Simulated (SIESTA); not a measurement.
## SbSI under changes of volume

One of the cells (29.726 Å³/atom); the others are scaled copies at fixed shape and fractional positions:

```
CELL_PARAMETERS angstrom
8.49000 0.00000 0.00000
0.00000 4.16000 0.00000
0.00000 0.00000 10.10000
ATOMIC_POSITIONS crystal
I 0.98500 0.75000 0.67500
I 0.01500 0.25000 0.32500
I 0.48500 0.75000 0.82500
I 0.51500 0.25000 0.17500
Sb 0.38200 0.75000 0.37000
Sb 0.61800 0.25000 0.63000
Sb 0.88200 0.75000 0.13000
Sb 0.11800 0.25000 0.87000
S 0.66500 0.75000 0.44000
S 0.33500 0.25000 0.56000
S 0.16500 0.75000 0.06000
S 0.83500 0.25000 0.94000
```

```yaml
Program: SIESTA 5.4.2
Functional: PBEsol
Potentials_or_basis: PseudoDojo 0.4 standard (PBEsol files)
Basis: DZP (energy shift 0.003 Ry; two zetas on semicore shells)
Grid_cutoff: 500 Ry
Energy_shift: 0.003 Ry
k_mesh: 2 × 5 × 2
Occupations: fermi-dirac, width 0.05 eV
Spin: no spin polarisation
```

```csv
volume (Å³/atom),energy over the lowest point (meV/atom),pressure (GPa),gap on the mesh (eV),largest force (eV/Å)
27.943,?,?,?,?
28.537,0.55,0.7,1.55,0.921
29.132,0.00,-0.4,1.52,0.841
29.726,3.41,-1.4,1.49,0.870
30.321,10.42,-2.3,1.46,0.920
30.915,20.60,-3.1,1.43,0.983
31.510,33.63,-3.9,1.40,1.055
```

**Question.** What does the run at 27.943 Å³/atom give?

**Answer.** Energy over the lowest point 5.60 meV/atom; pressure 2.0 GPa; gap on the mesh 1.58 eV; largest force 1.074 eV/Å.

Worked out: A Birch-Murnaghan fit of order 3 (a polynomial in V^(-2/3)) to the other rows has its minimum at 28.91 Å³/atom with B0 = V·E''(V) = 54 GPa and B' = 4.5 at fixed shape and positions, which overstates the stiffness. It gives 5.58 meV/atom at 27.943 Å³/atom, against the run's 5.60, and -dE/dV = 2.0 GPa, against 2.0. A straight line through the other rows of the gap, of slope -1.51 eV per unit of ln V, extrapolates to 1.58 eV, against the run's 1.58.

Energies are extrapolated to zero smearing.

Caveats: spin-orbit coupling is left out, which moves the levels of the heavy elements; an odd mesh through Γ misses points on the zone boundary, where band edges often lie; the basis of atomic orbitals isn't converged, which shifts pressures, moduli and gaps; forces of over 1 eV/Å show positions far from the minimum, so gaps and moduli don't describe the material at rest (some runs).

Time and hardware: 7 timed runs behind this (PBEsol single point; inputs of 12 atoms) took 2.3 to 2.6 min of wall time each (median 2.4 min), on one thread of Intel Xeon Platinum 8259CL (Skylake/Cascade Lake). Launch command of the longest: `siesta SbSI.fdf > SbSI.out 2>&1`. The hosts were shared with other jobs, which can slow a run.
